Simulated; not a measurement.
**Structure optimisation: terbium, hcp**

All numbers below come from an electronic-structure code, DFT, BLYP, plane waves (420 eV) with PAW, scalar-relativistic. (PAW data from PBE, frozen cores regenerated.)

k-point mesh 10×10×6, Fermi-Dirac smearing 0.05 eV, starting moments 6.00 ×2 μB. Cell and atoms relax.

Starting structure:

```cif
data_structure
_symmetry_space_group_name_H-M 'P 1'
_symmetry_Int_Tables_number 1
_cell_length_a 3.6010
_cell_length_b 3.6010
_cell_length_c 5.6936
_cell_angle_alpha 90.000
_cell_angle_beta 90.000
_cell_angle_gamma 120.000
_cell_volume 63.94
loop_
_atom_site_label
_atom_site_type_symbol
_atom_site_fract_x
_atom_site_fract_y
_atom_site_fract_z
_atom_site_occupancy
Tb1 Tb 0.33333 0.66667 0.25000 1
Tb2 Tb 0.66667 0.33333 0.75000 1
```

Problem. The pressure at the start is 1.9 GPa. By how much does the volume change?

Solution. From 31.97 to 34.13 Å³ per atom, 6.8 %. The final cell has a = 3.662 Å, c = 5.877 Å (c/a = 1.605).

Problem. How much energy does the relaxation gain?

Solution. 12.7 meV per atom.

Problem. Which magnetic state does it end in?

Solution. ferromagnetic, net 5.90 μB per atom; moments 5.84 ×2 μB.

With an open f shell the SCF can settle in more than one state.

Time and hardware: the BLYP relaxation behind this (2 atoms in its input) needed 39 s on 4 threads (processor not recorded). The program was a development build.
